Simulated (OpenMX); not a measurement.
The system is Al2O3.

```xyz
10
Lattice="4.4335 -2.8699 0.0000 4.4335 2.8699 0.0000 -2.1886 0.0000 4.6579" Properties=species:S:1:pos:R:3 pbc="T T T"
Al    6.4838    0.5316    1.9514
Al    0.1946   -0.5316    2.7064
Al    5.3895   -0.5316    4.2804
Al    1.2889    0.5316    0.3775
O     1.7649   -0.6086    1.6533
O     3.8863   -2.6251    1.1645
O     6.0078   -0.6086    0.6756
O     4.9135    0.6086    3.0045
O     2.7921    2.6251    3.4934
O     0.6706    0.6086    3.9822
```

The cell comes from a database or a generator and needn't be the stable form of this composition.

| Quantity | Value |
| --- | --- |
| Program | OpenMX 3.8.5 |
| Task | single point |
| Functional | PBE |
| Potentials or basis | OpenMX 2013 PBE set, Al7.0-s2p2d1, O6.0-s2p2d1, grid cutoff 400 Ry |
| k mesh | 7 × 7 × 7 |
| Occupations | fermi-dirac, width 0.05 eV |
| Spin | no spin polarisation |

On this cell: pressure -0.2 GPa; largest force 0.172 eV/Å; band gap on the k mesh 4.84 eV, direct.

The same run follows on a disturbed copy (atoms moved at random, drawn with an rms of 0.05 Å):

```
Al O
1.0
     4.43348   -2.86990    0.00000
     4.43348    2.86990    0.00000
    -2.18855    0.00000    4.65786
Al O
4 6
Direct
  0.74260 0.93013 0.42396
  0.26562 0.06831 0.58419
  0.93164 0.74440 0.92546
  0.08095 0.25295 0.08595
  0.39263 0.18043 0.35145
  0.95088 0.04265 0.24254
  0.82511 0.60430 0.14715
  0.60697 0.82535 0.64079
  0.04539 0.95421 0.75386
  0.17222 0.39310 0.84949
```

Question: What changes?

Answer: The energy moves by +14.3 meV/atom; pressure 0.9 GPa; largest force 1.489 eV/Å; band gap on the k mesh 4.78 eV, direct.

Forces in eV/Å, atoms in the order of the input:
```
Al   0.274 -0.589 -0.459
Al  -0.406  1.346 -0.491
Al  -0.494  0.190 -0.557
Al  -0.154  1.057 -0.936
O    0.238 -0.447  0.703
O    0.395 -0.073  1.014
O    0.002  0.366  0.257
O   -0.332 -1.068  0.748
O    0.290 -0.187 -0.249
O    0.182 -0.594 -0.030
```

Caveats: an odd mesh through Γ misses points on the zone boundary, where band edges often lie; the basis of atomic orbitals isn't converged, which shifts pressures, moduli and gaps.

Of two timed runs behind this (PBE single point; inputs of 10 atoms), the shorter took 6.2 min of wall time and the longer 6.8 min, on one thread of Arm Neoverse V1. Launch command: `openmx Al2O3.dat -nt 1 > Al2O3.std`. The hosts were shared with other jobs.
